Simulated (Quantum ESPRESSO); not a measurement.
Runs of Quantum ESPRESSO 7.5 on Cu3N. It takes space group Pm-3m (No. 221, cubic). Conventional cell: a = 3.807 Å, b = 3.807 Å, c = 3.807 Å, α = 90.00°, β = 90.00°, γ = 90.00°. Cu (site symmetry 4/mmm) has 2 N at 1.90 Å as nearest neighbours. Around N (site symmetry m-3m) lie 6 Cu at 1.90 Å. 

```tsv
level	potentials or basis	cutoff (eV)	form of the LDA correlation	pressure (GPa)
BLYP	unnamed-code NC SR PBE	1252	-	7.3
PBE	unnamed-code NC SR PBE	1252	-	1.8
WC	unnamed-code NC SR PBE	1252	-	(a)
AM05	unnamed-code NC SR PBE	1252	-	-4.7
```

Alike in all rows: task dielectric tensor; no spin polarisation; cell as given; k mesh 4 × 4 × 4, shifted; smearing fermi-dirac 0.05 eV.

**Question.** Fill in the values left out.

**Answer.** (a) -4.2.

Caveats: the potentials were made for another functional, which shifts forces and pressure (some runs); the cell is more than 3 GPa from zero pressure, which shifts response properties (some runs).

Cost: 4 timed runs behind this (inputs of 4 atoms) took 7.5 to 9.6 min of wall time each, on one thread of Intel Xeon at 2.5 GHz (Skylake/Cascade Lake). The hosts were shared with other jobs, which can slow a run.
